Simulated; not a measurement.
A 5-atom cell of GeF4 started from a crystallographic database at its r2SCAN+rVV10 geometry, run at 3 levels of theory. Spin-unpolarised throughout; all numbers are computed.

The r2SCAN input:
```yaml
crystal:
  lattice:
    - [-2.6348888776, 2.6348888776, 2.6348888776]
    - [2.6348888776, -2.6348888776, 2.6348888776]
    - [2.6348888776, 2.6348888776, -2.6348888776]
  atoms:
    - { symbol: Ge, position: [0.0, 0.0, 0.0] }
    - { symbol: F, position: [0.3705151021, 0.3705151021, 0.3705151021] }
    - { symbol: F, position: [0.6294848979, 0.0, 0.0] }
    - { symbol: F, position: [0.0, 0.0, 0.6294848979] }
    - { symbol: F, position: [0.0, 0.6294848979, 0.0] }
kpoints:
  mp_grid: { grid: [8, 8, 8] }
  band_path:
    path:
      - [0.0, 0.0, 0.0]
      - [0.5, -0.5, 0.5]
      - [0.0, 0.0, 0.5]
      - [0.25, 0.25, 0.25]
    npoints: 1
hamiltonian:
  xc: r2scan
scf:
  occupations: { method: fixed }
  n_extra_bands: 5
output:
  forces: true
  stress: true
  eigenvalues: true
  write_density: true
  write_potential: true
  elf: true
  volumetric_format: npy
```

Main results, then, where recorded, the levels near the gap in eV from the Fermi energy (columns number the bands from 0), one row a point of the path (Γ, H, N, P):
```
Crystal: 5 atoms, lattice volume = 73.172 Å³
Symmetry: 24 space group operations
Space group: I-43m (ITA 217)
```
```
Basis set: ecut = 500 eV, 1865 PW (Γ)
k-points: 29 of 512 (time reversal used)
SCF converged after 7 iterations
Free energy (F): -7542.956952 eV
Fermi energy:    -1.722227 eV
--- Forces (eV/Å), atoms counted from 1 ---
  atom   1  Ge      0.00000      0.00000      0.00000
  atom   2  F     -0.01186    -0.01186    -0.01186
  atom   3  F     -0.01186      0.01186      0.01186
  atom   4  F       0.01186      0.01186    -0.01186
  atom   5  F       0.01186    -0.01186      0.01186
--- Stress (GPa, compression-positive) ---
        0.752324       0.000000       0.000000
        0.000000       0.752324       0.000000
        0.000000       0.000000       0.752324
  P = ⅓ Tr σ = 0.7523 GPa (7.523 kbar)
```
```tsv
band_17	band_18	band_19	band_20	band_21	band_22	band_23
-0.428	-0.370	-0.370	-0.370	6.367	13.005	14.475
-1.256	0.000	0.000	0.000	9.601	11.838	11.838
-0.585	-0.431	-0.426	-0.204	8.197	11.583	12.997
-0.827	-0.470	-0.470	-0.470	8.294	12.537	12.537
```

The r2SCAN gap is indirect, 6.37 eV (H to Γ), below the direct gap of 6.74 eV at Γ.

Question: Another run on the same cell gave
```
Basis set: ecut = 420 eV, 1433 PW (Γ)
k-points: 8 of 64 (time reversal used)
hybrid outer 1: dexx = +1.634e-1 eV, tail = 1.76e-3 eV
hybrid outer 2: dexx = +3.013e-5 eV, tail = 2.10e-6 eV, Δε = 1.42e-2 eV, ΔF = 3.88e-2 eV/Å
hybrid outer 3: dexx = +7.308e-8 eV, tail = 1.64e-8 eV, Δε = 6.21e-4 eV, ΔF = 1.09e-3 eV/Å
hybrid SCF converged: 3 outer / 15 inner (+2 warm-up)
Free energy (F): -7530.548226 eV
Fermi energy:    -5.589348 eV
--- Forces (eV/Å), atoms counted from 1 ---
  atom   1  Ge      0.00000      0.00000      0.00000
  atom   2  F     -0.53948    -0.53948    -0.53948
  atom   3  F     -0.53948      0.53948      0.53948
  atom   4  F       0.53948      0.53948    -0.53948
  atom   5  F       0.53948    -0.53948      0.53948
--- Stress (GPa, compression-positive) ---
       -3.165291       0.000000       0.000000
        0.000000      -3.165291       0.000000
        0.000000       0.000000      -3.165291
  P = ⅓ Tr σ = -3.1653 GPa (-31.653 kbar)
```
```tsv
band_17	band_18	band_19	band_20	band_21	band_22	band_23
-0.479	-0.225	-0.225	-0.225	12.089	18.747	20.574
-1.291	0.000	0.000	0.000	15.975	17.555	17.555
-0.526	-0.475	-0.323	-0.223	14.246	17.229	18.785
-0.704	-0.514	-0.514	-0.514	14.393	18.266	18.266
```
Which level of theory and mesh gave it?

Answer: It is DDH-PBE0, judged by the exchange loop and the size of the gap (a near hybrid could fit too), on 4×4×4; the blocks that differ from the first input, but for the band path:
```yaml
crystal:
  host: atoms
kpoints:
  mp_grid: { grid: [4, 4, 4] }
hamiltonian:
  xc:
    exchange: pbe
    correlation: pbe
    exx: { coeff: inverse_dielectric }
```
The DDH-PBE0 gap is indirect, 12.09 eV (H to Γ), below the direct gap of 12.31 eV at Γ. The mean pressure at these positions is -3.2 GPa, compression counted positive. (The program warns that its thresholds are loose for a hybrid's stress.)

Question: In the first input these blocks are replaced (the band path and keys that only write files left aside):
```yaml
kpoints:
  mp_grid: { grid: [4, 4, 4] }
hamiltonian:
  xc: r2scan0
```
What comes out?

Answer:
```
Basis set: ecut = 500 eV, 1865 PW (Γ)
k-points: 8 of 64 (time reversal used)
Exchange kernel: α = 0.2500, full range, Wigner–Seitz truncation, v(0) = 9705.4210 eV·Å³, q-mesh 4×4×4
hybrid outer 1: dexx = +1.206e-2 eV, tail = 5.39e-5 eV
hybrid outer 2: dexx = +3.878e-7 eV, tail = 1.62e-8 eV, Δε = 3.17e-3 eV, ΔF = 9.51e-3 eV/Å
hybrid outer 3: dexx = +1.982e-10 eV, tail = 8.02e-10 eV, Δε = 4.60e-5 eV, ΔF = 9.08e-6 eV/Å
hybrid SCF converged: 3 outer / 15 inner (+2 warm-up)
Free energy (F): -7540.332387 eV
Fermi energy:    -3.746366 eV
--- Forces (eV/Å), atoms counted from 1 ---
  atom   1  Ge      0.00000      0.00000      0.00000
  atom   2  F     -0.32834    -0.32834    -0.32834
  atom   3  F     -0.32834      0.32834      0.32834
  atom   4  F       0.32834      0.32834    -0.32834
  atom   5  F       0.32834    -0.32834      0.32834
--- Stress (GPa, compression-positive) ---
       -2.160027       0.000000       0.000000
        0.000000      -2.160027       0.000000
        0.000000       0.000000      -2.160027
  P = ⅓ Tr σ = -2.1600 GPa (-21.600 kbar)
```
```tsv
band_17	band_18	band_19	band_20	band_21	band_22	band_23
-0.458	-0.297	-0.297	-0.297	9.291	15.917	17.663
-1.286	0.000	0.000	0.000	12.903	14.804	14.804
-0.561	-0.456	-0.378	-0.215	11.319	14.485	15.999
-0.769	-0.496	-0.496	-0.496	11.445	15.488	15.488
```
With r2SCAN0 the valence top lies at H and the conduction bottom at Γ, 9.29 eV higher; the smallest vertical gap, at Γ, is 9.59 eV. With the atoms held, the mean pressure is -2.2 GPa (compression positive). The stress of a hybrid is loosely converged here.

The hybrids run on coarser meshes, which limits their stresses and small splittings of levels.

Totals of different functionals can't be compared.

The runs are scalar-relativistic, without spin-orbit coupling.

The meshes of the hybrids are coarse, so their gaps aren't converged to the digits shown.

Run times: 7 timed runs behind this (inputs of 5 atoms) took 4.8 to 44 s of wall time each (median 19 s), on 2 threads of AMD EPYC 7R13 (Zen 3), plus one NVIDIA H100 GPU for 2 of the runs. Among them: PBE band structure, 4.8 s on 2 threads; r2SCAN single point, 6.9 s on 2 threads; r2SCAN0 single point, 21 s on one NVIDIA H100 GPU, with 2 threads; r2SCAN+rVV10 relaxation, 44 s on 2 threads. Launch command of the longest: `dft run input.yaml --threads 2 --pin off --max-ram 29491MiB --backend cpu --events-out ev --progress --plain --runs-dir out`. The times give a sense of scale, and aren't a controlled comparison. The machines were shared with other jobs. The program was a development build.
